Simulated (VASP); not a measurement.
Si:

```
Si
1.0
     2.66558    0.00000    0.00000
    -1.33279    2.30846    0.00000
     0.00000    0.00000    4.50627
Si
2
Cartesian
  0.0000 1.5390 1.1266
  1.3328 0.7695 3.3797
```

This isn't the form of Si at room conditions, which is diamond.

```yaml
Program: VASP 6.6.1
Task: relaxation of cell and atoms
Functional: PBE
Dispersion: D3(BJ)
Potentials_or_basis: VASP PAW PBE potentials, release 64 (Si)
Cutoff: 600 eV
k_mesh: 12 × 12 × 6
Occupations: gaussian, width 0.03 eV
Spin: no spin polarisation
```

At the start: pressure -2.4 GPa; volume 13.86 Å³/atom.

How do energy, volume and symmetry change on relaxing?

Over 6 steps the energy falls by 2.7 meV/atom and the volume is 13.55 Å³/atom (-2.2 %); space group P6_3/mmc (No. 194, to 0.05 Å).

Step by step:
```
step  energy change (eV)  largest force (eV/Å)  pressure (GPa)  volume (Å³)
   1              0.0000                0.0000           -2.37        27.73
   2             -0.0046                0.0000            0.70        26.91
   3             -0.0053                0.0000           -0.12        27.13
   4             -0.0053                0.0000           -0.17        27.14
   5             -0.0054                0.0000            0.04        27.08
   6             -0.0054                0.0000           -0.05        27.11
```

Final structure:
```
Si
1.0
     2.64966    0.00000    0.00000
    -1.32483    2.29467    0.00000
     0.00000    0.00000    4.45826
Si
2
Direct
  0.33333 0.66667 0.25000
  0.66667 0.33333 0.75000
```

Caveat: pairwise dispersion overbinds metals, which lowers pressure and volume.

The PBE+D3(BJ) cell relaxation behind this (2 atoms in its input) took 14 s of wall time on one MPI rank of Intel Xeon 6975P-C (Granite Rapids). Launch command: `mpirun -np 1 vasp_std > vasp.out`. The host was shared, so the time is rough.
